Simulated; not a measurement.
# Energy ranking of Mo structures

The calculation used DFT PBEsol, scalar-relativistic, plane waves, PAW. All cells share a 420 eV cutoff and Γ-centred k meshes spaced at most 0.3 Å⁻¹ (0.19 for metals, 2π included).

All energies are static (0 K, no zero-point motion). Larger cells and other orderings weren't all tried, so the list isn't exhaustive. The k mesh leaves about 4 meV/atom of noise in metals. No run is spin-polarised.

| # | started from | space group | atoms | V (Å³/atom) | ΔE (meV/atom) | gap on mesh (eV) |
| --- | --- | --- | --- | --- | --- | --- |
| 1 | database cell | Im-3m (No. 229) | 1 | 15.3 | 0 | 0.00 |
| 2 | beta-tungsten (A15) type | Pm-3n (No. 223) | 8 | 15.6 | 100 | 0.00 |
| 3 | indium (bct) type | I4/mmm (No. 139) | 1 | 15.6 | 343 | 0.00 |
| 4 | alpha-mercury type | R-3m (No. 166) | 1 | 15.7 | 381 | 0.00 |
| 5 | omega type | P6/mmm (No. 191) | 3 | 15.6 | 413 | 0.00 |
| 6 | fcc type | Fm-3m (No. 225) | 1 | 15.5 | 434 | 0.00 |
| 7 | dhcp type | P6_3/mmc (No. 194) | 4 | 15.6 | 434 | 0.00 |
| 8 | samarium (9R) type | R-3m (No. 166) | 3 | 15.6 | 442 | 0.00 |
| 9 | hcp type | P6_3/mmc (No. 194) | 2 | 15.6 | 450 | 0.00 |
| 10 | black phosphorus type, changed | Fmmm (No. 69) | 2 | 15.9 | 557 | 0.00 |
| 11 | lonsdaleite type, changed | P6_3/mmc (No. 194) | 4 | 15.9 | 741 | 0.00 |
| 12 | beta-tin type | I4_1/amd (No. 141) | 2 | 16.3 | 865 | 0.00 |
| 13 | simple hexagonal type | P6/mmm (No. 191) | 1 | 16.3 | 904 | 0.00 |
| 14 | alpha-gallium type, changed | I4/mmm (No. 139) | 2 | 17.9 | 989 | 0.00 |
| 15 | alpha-boron type, changed | R-3m (No. 166) | 12 | 18.3 | 1189 | 0.00 |
| 16 | simple cubic type | Pm-3m (No. 221) | 1 | 17.1 | 1207 | 0.00 |
| 17 | graphite type, changed | P6_3/mmc (No. 194) | 4 | 18.7 | 1353 | 0.00 |
| 18 | diamond type | Fd-3m (No. 227) | 2 | 22.1 | 2387 | 0.00 |

The lowest structure: Space group Im-3m (No. 229), cubic, a = 3.130 Å. Around Mo lie 8 Mo at 2.71 Å and 6 Mo at 3.13 Å.

```
Mo
1.0
    -1.56481    1.56481    1.56481
     1.56481   -1.56481    1.56481
     1.56481    1.56481   -1.56481
Mo
1
Cartesian
  0.0000 0.0000 0.0000
```

The second: Space group Pm-3n (No. 223), cubic, a = 4.995 Å. Mo on Wyckoff site a (2 atoms of the primitive cell) is coordinated by 12 Mo at 2.79 Å; Mo on Wyckoff site c (6 atoms of the primitive cell) has 2 Mo at 2.50 Å, 4 Mo at 2.79 Å and 8 Mo at 3.06 Å.

Time and hardware: 28 of the runs behind this (PBEsol cell relaxation) took 2.9 s to 4.7 min of wall time each (median 21 s), on 1 to 4 threads of various AMD EPYC, Arm Neoverse and Intel Xeon processors (where recorded). Some hosts were shared with other jobs. The program was a development build.
